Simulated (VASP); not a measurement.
Runs of VASP 6.6.1 on Ti2CCl2. The cell holds a slab with vacuum, 10 atoms: a = 3.234 Å, b = 3.234 Å, c = 29.807 Å, α = 90.00°, β = 90.00°, γ = 120.00°. 

```csv
task,level,potentials or basis,U,gap on the mesh (eV),largest force (eV/Å),work function (eV)
work function,PW91,"VASP PAW PBE potentials, release 64 (Cl, Ti_sv, C)",-,none,(b),4.61
single point,PBEsol+U,"VASP PAW PBE potentials, release 64 (Cl, Ti_sv, C)",Ti d U = 4 eV,none,(a),-
work function,revPBE,"VASP PAW PBE potentials, release 64 (Cl, Ti_sv, C)",-,none,0.23,4.43
single point,PBEsol,"VASP PAW PBE potentials, release 64 (Cl, Ti_sv, C)",-,none,0.43,-
work function,LDA,"VASP PAW LDA potentials, release 64 (Cl, Ti_sv, C)",-,none,0.69,4.83
```

Alike in all rows: no spin polarisation; cell as given; k mesh 7 × 7 × 1; cutoff (eV) 520; smearing fermi-dirac 0.05 eV.

Task: Fill in the values left out.

Result: (a) 0.40; (b) 0.25.

Caveats: the PAW data sets were made with another functional, which shifts forces and pressure a little (some runs); semilocal functionals often make such compounds metallic where correlation or magnetic order opens a gap, which also shifts bond lengths (some runs); U without spin polarisation on a metal has little footing (some runs).

A k mesh can miss the band edges.

A gap of «none» marks a metal or a gap under the smearing width.

Not every run made on this cell is shown here.

Run times: 5 timed runs behind this took 2.6 to 6 min of wall time each (median 4.3 min), on one MPI rank of Intel Xeon Platinum 8175M (Skylake/Cascade Lake) or Intel Xeon Platinum 8375C (Ice Lake). Among them: PBEsol+U single point, 2.6 min; PBEsol single point, 3 min. Launch command: `mpirun -np 1 vasp_std > vasp.out`. This isn't a like-for-like benchmark. The hosts were shared with other jobs, which can slow a run.
